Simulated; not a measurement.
# YbMg2: the cost of one run

Method: DFT PBE+U, PAW, plane waves, scalar-relativistic; U − J = 4.3 eV on Yb f.

### Step 1. The structure to begin with

It takes space group P6_3/mmc (No. 194, hexagonal). The conventional cell has a = 6.234 Å, b = 6.234 Å, c = 10.100 Å, α = 90.00°, β = 90.00°, γ = 120.00°. Mg (site symmetry mm2) is surrounded by 6 Mg at 3.06 to 3.17 Å. Yb (site symmetry 3m) has 12 Mg at 3.61 to 3.65 Å and 4 Yb at 3.81 Å as nearest neighbours. Mg (site symmetry -3m) is surrounded by 6 Mg at 3.12 Å.

Coordinates:

```cif
data_structure
_symmetry_space_group_name_H-M 'P 1'
_symmetry_Int_Tables_number 1
_cell_length_a 6.2338
_cell_length_b 6.2338
_cell_length_c 10.1001
_cell_angle_alpha 90.000
_cell_angle_beta 90.000
_cell_angle_gamma 120.000
_cell_volume 339.91
loop_
_atom_site_label
_atom_site_type_symbol
_atom_site_fract_x
_atom_site_fract_y
_atom_site_fract_z
_atom_site_occupancy
Mg1 Mg 0.83040 0.66080 0.25000 1
Mg2 Mg 0.16960 0.83040 0.75000 1
Mg3 Mg 0.33920 0.16960 0.25000 1
Mg4 Mg 0.16960 0.33920 0.75000 1
Mg5 Mg 0.83040 0.16960 0.25000 1
Mg6 Mg 0.66080 0.83040 0.75000 1
Yb1 Yb 0.33333 0.66667 0.06146 1
Yb2 Yb 0.66667 0.33333 0.56146 1
Yb3 Yb 0.33333 0.66667 0.43854 1
Yb4 Yb 0.66667 0.33333 0.93854 1
Mg7 Mg 0.00000 0.00000 0.00000 1
Mg8 Mg 0.00000 0.00000 0.50000 1
```

Atoms are counted from 1 in the order of input.yaml (Mg12 and so on).

First come: parallel moments, plain SCF; opposed moments ++--, plain SCF; no spin polarisation; spin on, no moments given (the program may seed its own), plain SCF. What is tried next depends on their ends.

“Plain SCF” means no search for lower states. Ends within 0.2 meV/atom and 0.1 μB count as one state.

The total moment includes the space between the atomic spheres.

### Step 2. Parallel moments, plain SCF

input.yaml

```yaml
crystal:
  lattice:
    - [6.23380036, 0.0, 0.0]
    - [-3.11690018, 5.39862948, 0.0]
    - [0.0, 0.0, 10.1001]
  atoms:
    - { symbol: Mg, position: [0.8304, 0.6608, 0.25] }
    - { symbol: Mg, position: [0.1696, 0.8304, 0.75] }
    - { symbol: Mg, position: [0.3392, 0.1696, 0.25] }
    - { symbol: Mg, position: [0.1696, 0.3392, 0.75] }
    - { symbol: Mg, position: [0.8304, 0.1696, 0.25] }
    - { symbol: Mg, position: [0.6608, 0.8304, 0.75] }
    - { symbol: Yb, position: [0.33333333, 0.66666667, 0.06146], spin: 1.0 }
    - { symbol: Yb, position: [0.66666667, 0.33333333, 0.56146], spin: 1.0 }
    - { symbol: Yb, position: [0.33333333, 0.66666667, 0.43854], spin: 1.0 }
    - { symbol: Yb, position: [0.66666667, 0.33333333, 0.93854], spin: 1.0 }
    - { symbol: Mg, position: [0.0, 0.0, 0.0] }
    - { symbol: Mg, position: [0.0, 0.0, 0.5] }
magnetization:
  spin_polarized: true
hamiltonian:
  xc: pbe
  pseudopotentials: { kind: paw }
  hubbard: { sites: [{ species: Yb, l: f, u_eff: 4.3 }] }
basis:
  ecutwfc: 420
kpoints:
  mp_grid: { grid: [4, 4, 2] }
scf:
  occupations: { method: fermi_dirac, width: 0.1 }
  lower_state_search: "off"
output:
  forces: true
  stress: true
```

Run with:

```
dft run input.yaml --threads 4 --pin off --max-ram 9216MiB --backend cpu --events-out ev --progress --plain --runs-dir out
```

**Question.** How long does this run take on 4 threads of Arm Neoverse V1, shared host, and how much memory does it need?

About 21 s, with a peak of 1.3 GiB.
